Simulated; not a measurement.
# Ir: how well frozen cores do

The same cell of Ir is computed with full-potential LAPW, PAW on the default files and datasets made for this crystal, to set the results side by side.

Computed with an electronic-structure code (DFT PBE, scalar-relativistic, unless a step's input says otherwise).

**What is known from experiment.**

Iridium (fcc metal, Fm-3m): electronic spectra and dielectric response

Iridium is a face-centred cubic metal held together largely by a broad, partly filled 5d band that crosses the Fermi level, so its low-energy optical response joins free-carrier and interband parts. Reflectivity of a sputtered polycrystalline film on oxidised silicon at room temperature, analysed by Kramers–Kronig transformation and Drude–Lorentz fitting, gives a bound-charge dielectric constant at zero frequency of 48 ± 10 [3]. This excludes the Drude term and corresponds to the interband part of a calculated response. Because the crystal is cubic, the film gives the same optical information as a single crystal [3]. The interband absorption peaks include those at 1.0, 1.9, 3.1 and 4.2 eV; they are assigned to transitions from occupied to empty 5d bands with the help of a calculated density of states [3].

Valence-band photoemission on iridium powder places the d-band centre at −3.99 eV relative to the Fermi level [4]. The spectrum samples occupied states only, so a centre taken over the whole d band would lie higher.

The empty 5d states appear at the L₃ edge. The fitted white-line maximum of a powder at room temperature is at 11218.1 ± 0.1 eV [1], while the first derivative for a metal foil gives a threshold of 11215.8 eV [2]. The two mark different points of the edge and need not coincide.

For the metallic component of the 4f₇/₂ and 4f₅/₂ core levels, photoemission gives about 61.0 and 64.0 eV in an anodised Ir(Ni) film on glassy carbon [5], and 60.8 and 63.8 eV in a partly oxidised film grown by atomic layer deposition on NiO/Ni/ZrO₂/n-Si [6]. The spin-orbit splitting is 3.0 eV in both.

Sources

[1] "Spin-Orbit Coupling in Iridium-Based 5d Compounds Probed by X-ray Absorption Spectroscopy" (2012, arXiv:1205.6540)
[2] "Iridium Single Atoms to Nanoparticles: Nurturing the Local Synergy with Cobalt‐Oxide Supported Palladium Nanoparticles for Oxygen Reduction Reaction" (2024, doi:10.1002/advs.202404076)
[3] "Dielectric constants of Ir, Ru, Pt, and IrO2: Contributions from bound charges" (2006, arXiv:cond-mat/0607027)
[4] "Sub-10-nm-sized Au@AuxIr1−x metal-core/alloy-shell nanoparticles as highly durable catalysts for acidic water splitting" (2024, doi:10.1093/nsr/nwae056)
[5] "Oxygen Evolution Reaction at IrO2/Ir(Ni) Film Electrodes Prepared by Galvanic Replacement and Anodization: Effect of Precursor Ni Film Thickness" (2019, doi:10.3390/molecules24112095)
[6] "Atomically dispersed iridium catalysts on silicon photoanode for efficient photoelectrochemical water splitting" (2023, doi:10.1038/s41467-023-36335-0)

This is context; the session makes no direct comparison.

## Step 1: The starting structure

It takes space group Fm-3m (No. 225, cubic). The conventional cell has a = 3.839 Å, b = 3.839 Å, c = 3.839 Å, α = 90.00°, β = 90.00°, γ = 90.00°. Ir (site symmetry m-3m) has 12 Ir at 2.71 Å as nearest neighbours.

Structure file:

```cif
data_structure
_symmetry_space_group_name_H-M 'Fm-3m'
_symmetry_Int_Tables_number 225
_cell_length_a 3.8394
_cell_length_b 3.8394
_cell_length_c 3.8394
_cell_angle_alpha 90.000
_cell_angle_beta 90.000
_cell_angle_gamma 90.000
_cell_volume 56.60
loop_
_atom_site_label
_atom_site_type_symbol
_atom_site_symmetry_multiplicity
_atom_site_Wyckoff_symbol
_atom_site_fract_x
_atom_site_fract_y
_atom_site_fract_z
_atom_site_occupancy
Ir1 Ir 4 a 0.00000 0.00000 0.00000 1
```

The file gives the conventional cell by its symmetry; the runs use the cell typed in the input.

The geometry is a database entry used as it stands. It may stem from high pressure or temperature, or be incomplete, so it serves as a test cell.

## Step 2: Full-potential LAPW

The input, input.yaml:

```yaml
crystal:
  lattice:
    - [0.0, 1.9197, 1.9197]
    - [1.9197, 0.0, 1.9197]
    - [1.9197, 1.9197, 0.0]
  atoms:
    - { symbol: Ir, position: [0.0, 0.0, 0.0] }
kpoints:
  mp_grid: { grid: [15, 15, 15] }
  band_path:
    path:
      - [0.0, 0.0, 0.0]
      - [0.5, 0.0, 0.5]
      - [0.625, 0.25, 0.625]
      - [0.375, 0.375, 0.75]
      - [0.0, 0.0, 0.0]
      - [0.5, 0.5, 0.5]
      - [0.5, 0.25, 0.75]
      - [0.5, 0.0, 0.5]
    npoints: 8
scf:
  occupations: { method: fermi_dirac, width: 0.05 }
hamiltonian:
  xc: pbe
  pseudopotentials: { kind: all_electron, lapw: { basis_error: 0.0005 } }
output:
  forces: true
  stress: true
  eigenvalues: true
  populations: true
  dos: { projected: true, de: 0.2, e_range: [-14, 8] }
```

Output:

```text
Ir: projections on atomic orbitals take those of the free atom 1s2 2s2 2p6 3s2 3p6 3d10 4s2 4p6 4d10 4f14 5s2 5p6 5d7 6s2, of charge +0.00 (hamiltonian.pseudopotentials.projection_atoms)
LAPW: plane waves up to 8.940 Å⁻¹, error target 5.0e-4 eV per atom; small_component_spin mean_spin; Ir in spheres of 1.357 Å, 41 of its electrons in bands, Dirac shells []
Engine: dft
Pseudopotentials: kind: all_electron
Pseudopotential: Ir, LAPW, valence charge 41, Koelling and Harmon's equation, gaussian nucleus
Functional definition: PBE
  parameter kappa = 0.804
  parameter beta = 0.06672455060314922
  exchange = pbe_x(kappa = kappa, mu = beta*pi^2/3)
  correlation = pbe_c(beta = beta)
Crystal: 1 atoms, lattice volume = 14.149 Å³
Basis set: ecut = 304.5033150037149 eV, 169 PW (Γ), exchange–correlation at level 2
Bands: 25, of which v1, the nominal top of the filled ones, is band 21 counted from 1 (20 counted from 0)
Symmetry: 48 space group operations
Space group: Fm-3m (ITA 225), of the structure as read, at distance tolerance 2.4e-5 Å
k-points: 120 of 3375
Non-local potential: Ir, projectors of the file, none
Initial density: superposition of atomic densities (chi_scale 0.1, normalization cell)
Initial wavefunctions: plane waves of lowest kinetic energy (no species holds an atomic orbital)
Functional: x = pbe(κ = 0.804, μ = 0.2195149727645171), c = pbe(β = 0.06672455060314922)
iter 1 solved again at ethr=3.96e-5 eV; its pass at ethr=1.00e-1 eV (dr2=1.62e-2 eV) is discarded
SCF iter   1: F=—  HF=-485026.048703 eV  |F-HF|=—  |Δ(HF+E_count)|=         —  Δρ=1.73e-2  dr2=1.64e-2  ethr=3.96e-5  ⟨swp⟩=3.3  Hψ=19572  notcnv=0
preconditioner: auto → none  [metal: Δε(μ)=0.022 eV  Ē_g=14.157 eV  σ=0.050 eV  W_gap=0.11  n_scr=8 (ndim 8)  ℏωp=29.6 eV  f_vac=0.000  D(μ)=0.96/eV (n_scr^D=14)  sad-step TF]
SCF iter   2: F=—  HF=-485025.981850 eV  |F-HF|=—  |Δ(HF+E_count)|=   6.69e-2  Δρ=6.25e-3  dr2=2.65e-3  ethr=3.96e-5  ⟨swp⟩=2.5  Hψ=9237  notcnv=0
SCF iter   3: F=—  HF=-485025.980001 eV  |F-HF|=—  |Δ(HF+E_count)|=         —  Δρ=3.55e-3  dr2=8.30e-4  ethr=6.46e-6  ⟨swp⟩=2.0  Hψ=8708  notcnv=0
the basis was enlarged: its passes take 1.1 MiB over the memory plan, 1 of 1 planned eigensolver slots
iter 4 solved again at ethr=1.72e-7 eV; its pass at ethr=2.02e-6 eV (dr2=7.06e-5 eV) is discarded
SCF iter   4: F=—  HF=-485025.980350 eV  |F-HF|=—  |Δ(HF+E_count)|=   3.49e-4  Δρ=9.84e-4  dr2=7.05e-5  ethr=1.72e-7  ⟨swp⟩=2.0  Hψ=14813  notcnv=0
SCF iter   5: F=—  HF=-485025.980398 eV  |F-HF|=—  |Δ(HF+E_count)|=   4.79e-5  Δρ=7.17e-5  dr2=4.08e-7  ethr=1.72e-7  ⟨swp⟩=2.0  Hψ=8708  notcnv=0
SCF iter   6: F=-485025.980399 eV  HF=-485025.980399 eV  |F-HF|=1.22e-9  |Δ(HF+E_count)|=   2.59e-7  Δρ=2.91e-6  dr2=3.31e-10  ethr=9.94e-10  ⟨swp⟩=3.0  Hψ=8997  notcnv=0
SCF 1 converged in 6 iterations: F = -485025.980399 eV  dr2 = 3.31e-10
NSCF: frozen V_eff on 57 k-points
SCF converged after 6 iterations
Free energy (F): -485025.980399 eV
Harris-Foulkes:  -485025.980399 eV  (|F-HF|=1.22e-9)
Internal energy: -485025.972445 eV  (E = F + TS)
E sigma→0 (E₀):  -485025.976422 eV
Entropy (-TS):   -0.007954 eV (-7.954 meV/atom)
Fermi energy:    32.046261 eV
--- Per-component energies (eV) ---
  E_band       = -2865.679467
  E_kinetic    = 548828.017494
  E_xc         = -9475.594154
  E_electrostatic = -1024378.395785  (all electrons and nuclei)
  E_smearing   = -0.007954  (= −TS)
  E_closure    = 0.000000  (closes the sum)
  E_atoms      = -485016.743210  (free atoms, spherical and without spin; not in F)
  Σ components = -485025.980399   (vs F -485025.980399, Δ=0.00e0)
  Basis errors (estimates in eV, not in F): energy 1.2e-4 per atom: plane waves 9.4e-5 (4.7e-5 summed), levels above the bands 3.5e-157, relativity 4.2e-8, radial functions 2.1e-5, core shells 4.0e-7; eigenvalues (radial functions only) 7.4e-7; not estimated: angular momenta, meshes, grids; target (lapw.basis_error) 5.0e-4; muffin-tin radii Ir 1.357 Å
--- Forces (eV/Å), atoms counted from 1 ---
  atom   1  Ir    -0.00000000     0.00000000     0.00000000
  max |Σ_I F_I| component: 3.94e-31 eV/Å
--- Stress (GPa, compression-positive) ---
        8.845213       0.000000      -0.000000
        0.000000       8.845213       0.000000
       -0.000000       0.000000       8.845213
  P = ⅓ Tr σ = 8.8452 GPa (88.452 kbar)
--- Band table (eV; the first three rows and the last of 120) ---
  k-point 0: bands = ["-253.5441", "-253.5441", "-253.5441", "-253.5023", "-253.5023", "-60.8932", "-25.2406", "-25.1999", "-25.1999", "-25.1999", "-25.1843", "-25.1843", "-25.1843", "-17.3700", "-17.3700", "-17.3700", "20.8767", "28.1078", "28.1078", "28.1078", "30.7993", "30.7993", "45.5924", "51.1089", "51.1089"]
  k-point 1: bands = ["-253.5441", "-253.5441", "-253.5441", "-253.5023", "-253.5023", "-60.8904", "-25.2404", "-25.2003", "-25.2003", "-25.1999", "-25.1843", "-25.1841", "-25.1841", "-17.4055", "-17.3749", "-17.3749", "21.0752", "28.0015", "28.1927", "28.1927", "30.7437", "30.7437", "45.9358", "50.2200", "51.4399"]
  k-point 2: bands = ["-253.5441", "-253.5441", "-253.5441", "-253.5023", "-253.5023", "-60.8824", "-25.2397", "-25.2014", "-25.2014", "-25.1999", "-25.1844", "-25.1836", "-25.1836", "-17.5050", "-17.3886", "-17.3886", "21.6393", "27.7497", "28.3987", "28.3987", "30.6446", "30.6446", "46.8317", "48.5666", "52.3944"]
  k-point 119: bands = ["-253.5441", "-253.5441", "-253.5441", "-253.5023", "-253.5023", "-60.8058", "-25.2333", "-25.2087", "-25.2085", "-25.2062", "-25.1812", "-25.1810", "-25.1804", "-17.9110", "-17.8753", "-17.6608", "25.7314", "26.7779", "27.4412", "30.2421", "33.3704", "39.5565", "40.7911", "41.8209", "45.5102"]
--- Löwdin populations: 1 site ---
  site symbol       q [e]
     0     Ir     76.8087
  spilling = 0.002485 (of n_electrons = 77.000000)
```

Wall time 21 s (1 thread, shared host).

Result: pressure 8.85 GPa; no gap.

At the corners of the path (eV, zero at the Fermi level):

| point | band 17 | band 18 | band 19 | band 20 | band 21 | band 22 | band 23 |
| --- | --- | --- | --- | --- | --- | --- | --- |
| Γ | -11.17 | -3.94 | -3.94 | -3.94 | -1.25 | -1.25 | 13.55 |
| X | -7.97 | -7.40 | 0.82 | 1.44 | 1.44 | 1.62 | 10.49 |
| U | -7.01 | -6.04 | -2.95 | -0.94 | 0.56 | 6.21 | 7.65 |
| K | -7.01 | -6.04 | -2.95 | -0.94 | 0.56 | 6.21 | 7.65 |
| Γ | -11.17 | -3.94 | -3.94 | -3.94 | -1.25 | -1.25 | 13.55 |
| L | -8.16 | -4.05 | -4.05 | -0.83 | 0.86 | 0.86 | 7.23 |
| W | -6.32 | -4.93 | -4.93 | -1.87 | 1.44 | 8.10 | 8.97 |
| X | -7.97 | -7.40 | 0.82 | 1.44 | 1.44 | 1.62 | 10.49 |

States per cell, counted by energy window (eV from the Fermi level, on a grid of 0.20 eV):

| from | to | total | Ir 5d | Ir 6s |
| --- | --- | --- | --- | --- |
| -10 | -9 | 0.09 | 0.00 | 0.08 |
| -9 | -8 | 0.18 | 0.04 | 0.14 |
| -8 | -7 | 0.82 | 0.54 | 0.26 |
| -7 | -6 | 1.18 | 1.03 | 0.14 |
| -6 | -5 | 0.95 | 0.90 | 0.03 |
| -5 | -4 | 1.23 | 1.13 | 0.07 |
| -4 | -3 | 1.54 | 1.41 | 0.09 |
| -3 | -2 | 0.98 | 0.89 | 0.05 |
| -2 | -1 | 1.10 | 1.02 | 0.04 |
| -1 | 0 | 0.86 | 0.82 | 0.03 |
| 0 | 1 | 1.27 | 1.22 | 0.03 |
| 1 | 2 | 0.54 | 0.47 | 0.05 |
| 2 | 3 | 0.27 | 0.15 | 0.08 |
| 3 | 4 | 0.27 | 0.10 | 0.09 |
| 4 | 5 | 0.26 | 0.06 | 0.10 |

## Step 3: PAW on the default files

Changes to input.yaml since step 2:

```diff
@@ -24,3 +24,3 @@
   xc: pbe
-  pseudopotentials: { kind: all_electron, lapw: { basis_error: 0.0005 } }
+  pseudopotentials: { kind: paw }
 output:
@@ -29,3 +29,5 @@
   eigenvalues: true
+  efg: { contact_densities: true }
   populations: true
+  bader: true
   dos: { projected: true, de: 0.2, e_range: [-14, 8] }
```

Output:

```text
Ir: output.efg is read without spin–orbit coupling, which moves field gradients at and beside such atoms by some per cent and up to a factor of two; PAW files take it under magnetization.noncollinear and magnetization.spin_orbit
[... 1 set-up line as earlier in the session ...]
Pseudopotentials: kind: paw
Pseudopotential: Ir, paw, valence charge 17, recommended cutoff 420 eV (normal)
[... 5 set-up lines as earlier in the session ...]
Crystal: 1 atoms, lattice volume = 14.149 Å³
Basis set: ecut = 420 eV, 283 PW (Γ), exchange–correlation on 40×40×40 points (8 copies of the dense FFT grid, shifted against one another)
Bands: 13, of which v1, the nominal top of the filled ones, is band 9 counted from 1 (8 counted from 0)
[... 2 set-up lines as earlier in the session ...]
k-points: 120 of 3375
Non-local potential: Ir, projectors of the file, l = 0: 3, l = 1: 2, l = 2: 2, l = 3: 1
PAW form: soft (Blöchl's): semilocal exchange-correlation on the pseudo side does not see the compensation charge
PAW one-centre angular grid: Ir, 590 points (default); XC on 64 Gauss nodes
Initial density: superposition of atomic densities (neutral atoms: chi_scale 0, normalization atom), corrected by the library's trained network
Initial wavefunctions: pseudopotential atomic-orbital guess
[... 1 set-up line as earlier in the session ...]
SCF iter   1: F=—  HF=-11935.308808 eV  |F-HF|=—  |Δ(HF+E_count)|=         —  Δρ=3.97e-3  dr2=2.98e-4  ethr=1.77e-3  ⟨swp⟩=5.1  Hψ=8023  notcnv=0
preconditioner: auto → none  [metal: Δε(μ)=0.033 eV  Ē_g=14.205 eV  σ=0.050 eV  W_gap=0.16  n_scr=0 (ndim 8)  ℏωp=29.6 eV  f_vac=0.000  D(μ)=0.98/eV (n_scr^D=14)]
SCF iter   2: F=—  HF=-11935.309417 eV  |F-HF|=—  |Δ(HF+E_count)|=   6.08e-4  Δρ=2.05e-3  dr2=8.26e-5  ethr=1.75e-6  ⟨swp⟩=2.3  Hψ=3219  notcnv=0
SCF iter   3: F=—  HF=-11935.309713 eV  |F-HF|=—  |Δ(HF+E_count)|=   2.97e-4  Δρ=4.59e-4  dr2=2.68e-5  ethr=4.86e-7  ⟨swp⟩=2.0  Hψ=2123  notcnv=0
SCF iter   4: F=—  HF=-11935.309706 eV  |F-HF|=—  |Δ(HF+E_count)|=   7.50e-6  Δρ=9.90e-5  dr2=1.14e-6  ethr=1.58e-7  ⟨swp⟩=2.4  Hψ=2190  notcnv=0
iter 5 did not close the SCF: its close was put off for the readings that it lacked (scf_convergence_deferred on its scf_iter line)
SCF iter   5: F=-11935.309705 eV  HF=-11935.309705 eV  |F-HF|=3.43e-8  |Δ(HF+E_count)|=   3.34e-7  Δρ=2.92e-5  dr2=7.39e-8  ethr=6.68e-9  ⟨swp⟩=2.4  Hψ=2035  notcnv=0
SCF iter   6: F=-11935.309705 eV  HF=-11935.309705 eV  |F-HF|=8.91e-11  |Δ(HF+E_count)|=   1.63e-8  Δρ=1.13e-6  dr2=1.24e-10  ethr=4.35e-10  ⟨swp⟩=2.4  Hψ=5061  notcnv=0
SCF 1 converged in 6 iterations: F = -11935.309705 eV  dr2 = 1.24e-10
NSCF: frozen V_eff on 57 k-points
SCF converged after 6 iterations
Free energy (F): -11935.309705 eV
Harris-Foulkes:  -11935.309705 eV  (|F-HF|=8.91e-11)
Internal energy: -11935.301753 eV  (E = F + TS)
E sigma→0 (E₀):  -11935.305729 eV
Entropy (-TS):   -0.007952 eV (-7.952 meV/atom)
Fermi energy:    25.873869 eV
--- Per-component energies (eV) ---
  E_band       = -82.509191
  E_kinetic    = 623.509114
  E_local      = -1063.702883  (includes V_loc(G=0)·N_el)
  E_nonlocal   = 72.583527
  E_hartree    = 408.738671
  E_xc         = -268.258430
  E_vxc        = -300.494502  (∫ρ·V_xc dr)
  E_paw        = -9223.422592  (= ΣΔE_a)
  E_vpaw       = -231.882268  (= ΣTr[D̂ρ^β])
  E_aug_tail   = 0.000055  (compensation charges beyond the density's cutoff)
  E_ewald      = -2484.749213
  E_smearing   = -0.007952  (= −TS)
  E_closure    = -0.000000  (closes the sum)
  Σ components = -11935.309705   (vs F -11935.309705, Δ=0.00e0)
--- Forces (eV/Å), atoms counted from 1 ---
  atom   1  Ir    -0.00000000     0.00000000     0.00000000
  max |Σ_I F_I| component: 3.90e-32 eV/Å
--- Stress (GPa, compression-positive) ---
        8.915747      -0.000000      -0.000000
        0.000000       8.915747       0.000000
        0.000000       0.000000       8.915747
  P = ⅓ Tr σ = 8.9157 GPa (89.157 kbar)
--- PAW observables at the nuclei: V_zz in 10²¹ V/m², potentials from the cell's mean, atoms counted from 1 ---
  atom   1  Ir V_zz =    -0.000000   η = 0.0000   by run symmetry: forbidden
            electrostatic potential = -15798.298321 V   contact ρ = 11166122.622900 e/Å³
--- Band table (eV; the first three rows and the last of 120) ---
  k-point 0: bands = ["-67.0546", "-23.5378", "-23.5378", "-23.5378", "14.6986", "21.9320", "21.9320", "21.9320", "24.6256", "24.6256", "39.4247", "44.9367", "44.9367"]
  k-point 1: bands = ["-67.0518", "-23.5733", "-23.5427", "-23.5427", "14.8973", "21.8259", "22.0170", "22.0170", "24.5701", "24.5701", "39.7677", "44.0463", "45.2673"]
  k-point 2: bands = ["-67.0437", "-23.6730", "-23.5564", "-23.5564", "15.4620", "21.5745", "22.2231", "22.2231", "24.4711", "24.4711", "40.6625", "42.3925", "46.2204"]
  k-point 119: bands = ["-66.9671", "-24.0793", "-24.0436", "-23.8288", "19.5577", "20.6034", "21.2669", "24.0690", "27.1987", "33.3829", "34.6204", "35.6489", "39.3408"]
--- Löwdin populations: 1 site ---
  site symbol       q [e]
     0     Ir     16.8023
  spilling = 0.011629 (of n_electrons = 17.000000)
--- Bader charges: 1 site ---
  site symbol  charge [e]  shift [e]
     0     Ir      0.0000     0.0000
  estimated error of the sums over rays = 6.3e-7 e
```

Run time: 6.9 s. Hardware: 1 thread, shared host.

Read from it: pressure 8.92 GPa; no gap.

[end of part 1 of 2]
